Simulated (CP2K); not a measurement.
**Mo2C under changes of volume**

One of the cells (12.507 Å³/atom); the others are scaled copies at fixed shape and fractional positions:

```
Mo C
1.0
     3.05605    0.00000    0.00000
    -1.52802    2.64662    0.00000
     0.00000    0.00000    4.63896
Mo C
2 1
Cartesian
  1.5280 0.8822 3.4803
  0.0000 1.7644 1.1587
  0.0000 0.0000 2.3195
```

The cell comes from a database or a generator and needn't be the stable form of this composition.

```yaml
Program: CP2K 2026.2
Functional: PBEsol
Potentials_or_basis: POTENTIAL_UZH Mo GTH-PBE-q14, C GTH-PBE-q4; TZVP-MOLOPT-PBE-GTH basis
Density_cutoff: 6123 eV
k_mesh: 10 × 10 × 6
Occupations: fermi-dirac, width 0.05 eV
Spin: no spin polarisation
```

```csv
volume (Å³/atom),energy over the lowest point (meV/atom),pressure (GPa),largest force (eV/Å)
11.757,38.61,19.8,0.850
12.007,14.19,11.7,0.586
12.257,1.73,4.5,0.343
12.507,0.00,-2.1,0.118
12.757,7.92,-7.9,0.090
13.007,24.51,-13.2,0.282
13.257,?,?,?
```

Problem. What does the run at 13.257 Å³/atom give?

Solution. Energy over the lowest point 48.89 meV/atom; pressure -17.9 GPa; largest force 0.460 eV/Å.

Worked out: A Birch-Murnaghan fit of order 3 (a polynomial in V^(-2/3)) to the other rows has its minimum at 12.42 Å³/atom with B0 = V·E''(V) = 318 GPa and B' = 4.3 at fixed shape and positions, which overstates the stiffness. It gives 48.89 meV/atom at 13.257 Å³/atom, against the run's 48.89, and -dE/dV = -18.0 GPa, against -17.9.

Energies are extrapolated to zero smearing.

Caveats: the potentials were made for another functional, which shifts forces and pressure; the basis of atomic orbitals isn't converged, which shifts pressures, moduli and gaps.

Time and hardware: 7 timed runs behind this (PBEsol single point; inputs of 3 atoms) took 2.5 to 3.8 min of wall time each (median 3 min), on one thread of Arm Neoverse V1. Launch command: `OMP_NUM_THREADS=1 cp2k.psmp -i mo2c_eos.inp -o mo2c_eos.out`. The hosts were shared, so the times are rough.
